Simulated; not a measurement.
LiCrS₂ (space group P-3m1) relaxed with several functionals (plane waves to 420 eV, scalar-relativistic PAW, no spin-orbit coupling, symmetry kept). The database cell has 15.57 Å³/atom; its temperature or method isn't stated, so the comparison with it is no error of the functional. Collinear spin.

| functional | conventional cell | V (Å³/atom) | against the database cell (%) | gap on mesh (eV) | largest moment (μB) |
| --- | --- | --- | --- | --- | --- |
| PBE | a = 3.503 Å, b = 3.503 Å, c = 5.977 Å, α = 90.00°, β = 90.00°, γ = 120.00° | 15.88 | 2.0 | 0.79 | 2.69 |
| PBEsol | a = 3.455 Å, b = 3.455 Å, c = 5.891 Å, α = 90.00°, β = 90.00°, γ = 120.00° | 15.22 | -2.2 | 0.46 | 2.64 |
| PBE+D3(BJ) | a = 3.454 Å, b = 3.454 Å, c = 5.824 Å, α = 90.00°, β = 90.00°, γ = 120.00° | 15.04 | -3.4 | 0.59 | 2.65 |

The cell holds one magnetic atom, so it can only be ferromagnetic; an antiferromagnetic order may lie lower.

Time and hardware: 3 of the runs behind this (inputs of 4 atoms) needed 55 to 56 s of wall time each, on one thread of Arm Neoverse V1. The hosts were shared, so the times are rough. The program was a development build.
